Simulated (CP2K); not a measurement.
# CuPd (Skaergaardite) (Pm-3m) in CP2K: notebook

Aim: see how the results for CuPd (Skaergaardite) move with the level of theory and the settings. Levels: revPBE, revPBE+D3, revPBE+D3(BJ), revPBE+D4, revPBE+D3(BJ)+ATM. Tasks: single point.

All numbers are computed with CP2K 2026.2; they aren't measurements. Logs are shortened: lines on timing, memory, paths and dates and some standing lists are left out, and cuts for length are marked.

### Step 1. The structure

The structure is cubic, space group Pm-3m (No. 221). The conventional cell has a = 2.988 Å, b = 2.988 Å, c = 2.988 Å, α = 90.00°, β = 90.00°, γ = 90.00°. Pd (site symmetry m-3m) has 8 Cu at 2.59 Å as nearest neighbours. Cu (site symmetry m-3m) is surrounded by 8 Pd at 2.59 Å.

### Step 2. Single point, revPBE

cupd_scf.inp

```
&GLOBAL
  PROJECT cupd_scf
  RUN_TYPE ENERGY_FORCE
  PRINT_LEVEL LOW
&END GLOBAL
&FORCE_EVAL
  METHOD QS
  STRESS_TENSOR ANALYTICAL
  &DFT
    BASIS_SET_FILE_NAME BASIS_MOLOPT_UZH
    POTENTIAL_FILE_NAME POTENTIAL_UZH
    &MGRID
      CUTOFF 500
      REL_CUTOFF 60
      NGRIDS 4
    &END MGRID
    &QS
      METHOD GPW
      EPS_DEFAULT 1.0E-9
    &END QS
    &KPOINTS
      SCHEME MONKHORST-PACK 9 9 9
      GAMMA_CENTERED T
      SYMMETRY T
      SYMMETRY_BACKEND SPGLIB
    &END KPOINTS
    &SCF
      SCF_GUESS ATOMIC
      EPS_SCF 1.0E-6
      MAX_SCF 100
      ADDED_MOS 16
      CHOLESKY OFF
      EPS_EIGVAL 1.0E-7
      &DIAGONALIZATION ON
        ALGORITHM STANDARD
      &END DIAGONALIZATION
      &MIXING ON
        METHOD BROYDEN_MIXING
        ALPHA 0.4
        BETA 1.5
        NBUFFER 8
      &END MIXING
      &SMEAR ON
        METHOD FERMI_DIRAC
        ELECTRONIC_TEMPERATURE 580.23
      &END SMEAR
    &END SCF
    &XC
      &XC_FUNCTIONAL
        &GGA_X_PBE_R
        &END GGA_X_PBE_R
        &GGA_C_PBE
        &END GGA_C_PBE
      &END XC_FUNCTIONAL
    &END XC
    &PRINT
      &KPOINTS ON
      &END KPOINTS
      &MULLIKEN ON
      &END MULLIKEN
      &MO ON
        ENERGIES T
        OCCUPATION_NUMBERS T
        &EACH
          QS_SCF 0
        &END EACH
        ADD_LAST NUMERIC
      &END MO
    &END PRINT
  &END DFT
  &SUBSYS
    &CELL
      A 2.9880000000 0.0000000000 0.0000000000
      B 0.0000000000 2.9880000000 0.0000000000
      C 0.0000000000 0.0000000000 2.9880000000
      PERIODIC XYZ
    &END CELL
    &COORD
      SCALED
      Pd  0.5000000000 0.5000000000 0.5000000000
      Cu  0.0000000000 0.0000000000 0.0000000000
    &END COORD
    &KIND Pd
      BASIS_SET TZVP-MOLOPT-PBE-GTH-q18
      POTENTIAL GTH-PBE-q18
    &END KIND
    &KIND Cu
      BASIS_SET TZVP-MOLOPT-PBE-GTH-q11
      POTENTIAL GTH-PBE-q11
    &END KIND
    &PRINT
      &ATOMIC_COORDINATES ON
      &END ATOMIC_COORDINATES
      &CELL ON
      &END CELL
    &END PRINT
  &END SUBSYS
  &PRINT
    &FORCES ON
    &END FORCES
    &STRESS_TENSOR ON
    &END STRESS_TENSOR
  &END PRINT
&END FORCE_EVAL
```

Potentials or basis: POTENTIAL_UZH Pd GTH-PBE-q18, Cu GTH-PBE-q11; TZVP-MOLOPT-PBE-GTH basis.

Started as:

```console
$ OMP_NUM_THREADS=1 cp2k.psmp -i cupd_scf.inp -o cupd_scf.out
```

cupd_scf.out:

```text

 CP2K| version string:                                       CP2K version 2026.2
 CP2K| Input file name                                              cupd_scf.inp

 GLOBAL| Force Environment number                                              1
 GLOBAL| Basis set file name                                    BASIS_MOLOPT_UZH
 GLOBAL| Potential file name                                       POTENTIAL_UZH
 GLOBAL| MM Potential file name                                     MM_POTENTIAL
 GLOBAL| Coordinate file name                                      __STD_INPUT__
 GLOBAL| Method name                                                        CP2K
 GLOBAL| Project name                                                   cupd_scf
 GLOBAL| Run type                                                   ENERGY_FORCE
 GLOBAL| FFT library                                                       FFTW3
 GLOBAL| Diagonalization library                                       ScaLAPACK
 GLOBAL| Cholesky decomposition library                                ScaLAPACK
 GLOBAL| DGEMM library                                                      BLAS
 GLOBAL| Direct generalized diagonalization requested                          F
 GLOBAL| Matrix multiplication library                                 ScaLAPACK
 GLOBAL| Global print level                                                  LOW
 GLOBAL| Total number of message passing processes                             1
 GLOBAL| Number of threads for this process                                    1
 GLOBAL| CPU model name                                                  UNKNOWN

 CELL| Volume [angstrom^3]:                                            26.677294
 CELL| Vector a [angstrom]:       2.988     0.000     0.000   |a| =     2.988000
 CELL| Vector b [angstrom]:       0.000     2.988     0.000   |b| =     2.988000
 CELL| Vector c [angstrom]:       0.000     0.000     2.988   |c| =     2.988000
 CELL| Angle (b,c), alpha [degree]:                                    90.000000
 CELL| Angle (a,c), beta  [degree]:                                    90.000000
 CELL| Angle (a,b), gamma [degree]:                                    90.000000
 CELL| Numerically orthorhombic:                                             YES
 CELL| Periodicity                                                           XYZ

 CELL_REF| Volume [angstrom^3]:                                        26.677294
 CELL_REF| Vector a [angstrom     2.988     0.000     0.000   |a| =     2.988000
 CELL_REF| Vector b [angstrom     0.000     2.988     0.000   |b| =     2.988000
 CELL_REF| Vector c [angstrom     0.000     0.000     2.988   |c| =     2.988000
 CELL_REF| Angle (b,c), alpha [degree]:                                90.000000
 CELL_REF| Angle (a,c), beta  [degree]:                                90.000000
 CELL_REF| Angle (a,b), gamma [degree]:                                90.000000
 CELL_REF| Numerically orthorhombic:                                         YES
 CELL_REF| Periodicity                                                       XYZ

[... 9 lines left out ...]

  Total number of            - Atomic kinds:                                   2
                             - Atoms:                                          2
                             - Shell sets:                                     2
                             - Shells:                                        21
                             - Primitive Cartesian functions:                 13
                             - Cartesian basis functions:                     81
                             - Spherical basis functions:                     69

  Maximum angular momentum of- Orbital basis functions:                        3
                             - Local part of the GTH pseudopotential:          2
                             - Non-local part of the GTH pseudopotential:      4

 MODULE QUICKSTEP: ATOMIC COORDINATES IN ANGSTROM

   Atom Kind Element         X             Y             Z       Z(eff)     Mass
      1    1 Pd   46      1.494000      1.494000      1.494000  18.0000 106.4200
      2    2 Cu   29      0.000000      0.000000      0.000000  11.0000  63.5460

 SCF PARAMETERS         Density guess:                                    ATOMIC
                        --------------------------------------------------------
                        max_scf:                                             100
                        max_scf_history:                                       0
                        max_diis:                                              4
[... 5 lines left out ...]
                        --------------------------------------------------------
                        level_shift [a.u.]:                             0.000000
                        added MOs                                        16    0
                        --------------------------------------------------------
                        Mixing method:                            BROYDEN_MIXING
                                                charge density mixing in g-space
                        --------------------------------------------------------
                        Smear method:                                FERMI_DIRAC
                        Electronic temperature [K]:                        580.2
                        Electronic temperature [a.u.]:                  1.84E-03
                        Accuracy threshold:                             1.00E-10
                        --------------------------------------------------------
                        No outer SCF

 *******************************************************************************
                                    Kpoints
 *******************************************************************************
 BRILLOUIN| K-point scheme                                        Monkhorst-Pack
 BRILLOUIN| K-Point grid                                             9    9    9
 BRILLOUIN| Gamma-centered k-point mesh                                     ON
 BRILLOUIN| K-point symmetry accuracy                               0.100000E-05
 BRILLOUIN| K-Point point group symmetrization                                ON
 BRILLOUIN| Symmetry backend                                             SPGLIB
 BRILLOUIN| Symmetry reduction method                                    SPGLIB
 BRILLOUIN| Wavefunction type                                            COMPLEX
 BRILLOUIN| List of Kpoints [2 Pi/Bohr]                                       35
 BRILLOUIN| Number           Weight            X              Y              Z
 BRILLOUIN|     1           0.01097       -0.44444       -0.44444       -0.44444
 BRILLOUIN|     2           0.03292       -0.44444       -0.44444       -0.33333
 BRILLOUIN|     3           0.03292       -0.44444       -0.44444       -0.22222
 BRILLOUIN|     4           0.03292       -0.44444       -0.44444       -0.11111
 BRILLOUIN|     5           0.01646       -0.44444       -0.44444        0.00000
 BRILLOUIN|     6           0.03292       -0.44444       -0.33333       -0.33333
[... 27 lines left out ...]
 BRILLOUIN|    34           0.00823       -0.11111        0.00000        0.00000
 BRILLOUIN|    35           0.00137        0.00000        0.00000        0.00000
 *******************************************************************************

 Extrapolation method: initial_guess

 Number of electrons:                                                         29
 Number of occupied orbitals:                                                 15
 Number of molecular orbitals:                                                31

 Number of orbital functions:                                                 69
 Number of independent orbital functions:                                     69

 SCF WAVEFUNCTION OPTIMIZATION

  Step     Update method      Time    Convergence         Total energy    Change
  ------------------------------------------------------------------------------
     1 NoMix/Diag. 0.40E+00   10.3     1.24516152      -174.7642793761 -1.75E+02
     2 Broy./Diag. 0.40E+00    7.3     0.61626594      -177.4925122901 -2.73E+00
     3 Broy./Diag. 0.40E+00    7.2     0.11555075      -174.9086254216  2.58E+00
     4 Broy./Diag. 0.40E+00    7.2     0.05201647      -174.4690247268  4.40E-01
     5 Broy./Diag. 0.40E+00    7.2     0.02902623      -174.5377749048 -6.88E-02
     6 Broy./Diag. 0.40E+00    7.2     0.01548880      -174.4811398791  5.66E-02
     7 Broy./Diag. 0.40E+00    7.1     0.00134441      -174.5060802903 -2.49E-02
     8 Broy./Diag. 0.40E+00    7.2     0.00313603      -174.4993137084  6.77E-03
     9 Broy./Diag. 0.40E+00    7.2     0.00029942      -174.4982084810  1.11E-03
    10 Broy./Diag. 0.40E+00    7.3     0.00018505      -174.5001607744 -1.95E-03
    11 Broy./Diag. 0.40E+00    7.2     0.00003498      -174.5001709772 -1.02E-05
    12 Broy./Diag. 0.40E+00    7.2     0.00003023      -174.4999168317  2.54E-04
    13 Broy./Diag. 0.40E+00    7.1     0.00000380      -174.4999184103 -1.58E-06
    14 Broy./Diag. 0.40E+00    7.1     0.00000073      -174.4999260792 -7.67E-06

  *** SCF run converged in    14 steps ***

  Electronic density on regular grids:        -28.9999999896        0.0000000104
  Core density on regular grids:               28.9999999819       -0.0000000181
  Total charge density on r-space grids:       -0.0000000077
  Total charge density g-space grids:          -0.0000000077

  Overlap energy of the core charge distribution:               0.00000000009959
  Self energy of the core charge distribution:               -285.82602475190055
  Core Hamiltonian energy:                                     75.35065583004804
  Hartree energy:                                              56.38768242116846
  Exchange-correlation energy:                                -20.41172348985558
  Electronic entropic energy:                                  -0.00051608857307
  Fermi energy:                                                 0.39655080712715

  Total energy:                                              -174.49992607921382
  Total energy (extrapolated to T->0):                       -174.49966803492728

 MO| EIGENVALUES AND OCCUPATION NUMBERS FOR K POINT 1
 MO|
 MO|  Index      Eigenvalue [a.u.]        Eigenvalue [eV]             Occupation
 MO|      1              -2.678551             -72.887071               2.000000
 MO|      2              -1.425022             -38.776830               2.000000
 MO|      3              -1.425019             -38.776737               2.000000
 MO|      4              -1.425019             -38.776737               2.000000
 MO|      5               0.249253               6.782524               2.000000
 MO|      6               0.254024               6.912333               2.000000
[... 23 lines left out ...]
 MO|     30               1.851486              50.381490               0.000000
 MO|     31               1.851506              50.382045               0.000000
 MO| Sum:                                                              27.982078
 MO| E(Fermi):            0.396551 a.u.         10.790696 eV
[... 450 lines left out ...]
 MO|      3              -1.422479             -38.707634               2.000000
 MO|      4              -1.422054             -38.696064               2.000000
 MO|      5               0.223020               6.068682               2.000000
 MO|      6               0.249959               6.801739               2.000000
[... 23 lines left out ...]
 MO|     30               1.715798              46.689234               0.000000
 MO|     31               1.737878              47.290073               0.000000
 MO| Sum:                                                              29.999982
 MO| E(Fermi):            0.396551 a.u.         10.790696 eV

 [... the levels of further k-points ...]

 !-----------------------------------------------------------------------------!
                     Mulliken Population Analysis

 #  Atom  Element  Kind  Atomic population                           Net charge
       1     Pd       1         17.462149                              0.537851
       2     Cu       2         11.537851                             -0.537851
 # Total charge                             29.000000                 -0.000000

 !-----------------------------------------------------------------------------!

 ENERGY| Total FORCE_EVAL ( QS ) energy [hartree]           -174.499925249425416

 FORCES| Atomic forces [hartree/bohr]
 FORCES|   Atom     x               y               z               |f|
 FORCES|      1 -4.28264513E-10 -4.27542856E-10 -4.32656501E-10   7.43905259E-10
 FORCES|      2  2.66583800E-08  2.66576619E-08  2.66627678E-08   4.61757875E-08
 FORCES| Sum     2.62301155E-08  2.62301190E-08  2.62301113E-08
 FORCES| Total atomic force                                       4.54318924E-08

 STRESS| Analytical stress tensor [bar]
 STRESS|                        x                   y                   z
 STRESS|      x        9.10870040725E+04   1.77029433392E-02   1.76916704578E-02
 STRESS|      y        1.77029433392E-02   9.10869709664E+04   1.77237292029E-02
 STRESS|      z        1.76916704578E-02   1.77237292029E-02   9.10874824834E+04
 STRESS| 1/3 Trace                                             9.10871525074E+04
 STRESS| Determinant                                           7.55738203985E+14

 STRESS| Eigenvectors and eigenvalues of the analytical stress tensor [bar]
 STRESS|                        1                   2                   3
 STRESS| Eigenvalues   9.10869631161E+04   9.10870106110E+04   9.10874837952E+04
 STRESS|      x          -0.390088352408      0.919986742835      0.038150626778
 STRESS|      y           0.920598962666      0.388862107514      0.035830312280
 STRESS|      z          -0.018128079157     -0.049098414921      0.998629419954
```

Run time: 2.1 min. Hardware: 1 thread of Arm Neoverse V2, shared host; peak memory 0.42 GiB.

What came out:

| Quantity | Value |
| --- | --- |
| Free energy | -4748.3844 eV |
| Pressure | 9.1 GPa |
| Band gap on the k mesh | none (metal or under the smearing width) |
| Mulliken charges | Pd +0.54; Cu -0.54 e |

Levels at points of the mesh, in eV from the Fermi level:
```
           k point  band 12  band 13  band 14  band 15  band 16  band 17  band 18  band 19
(0.00, 0.00, 0.00)    -1.14    -0.11    -0.11    -0.11     8.90     8.90     8.90    16.70
```

Caveat: Mulliken charges move with the basis; the potentials were made for another functional, which shifts forces and pressure; the basis of atomic orbitals isn't converged, which shifts pressures, moduli and gaps.

(Continued in part 2 of 3.)
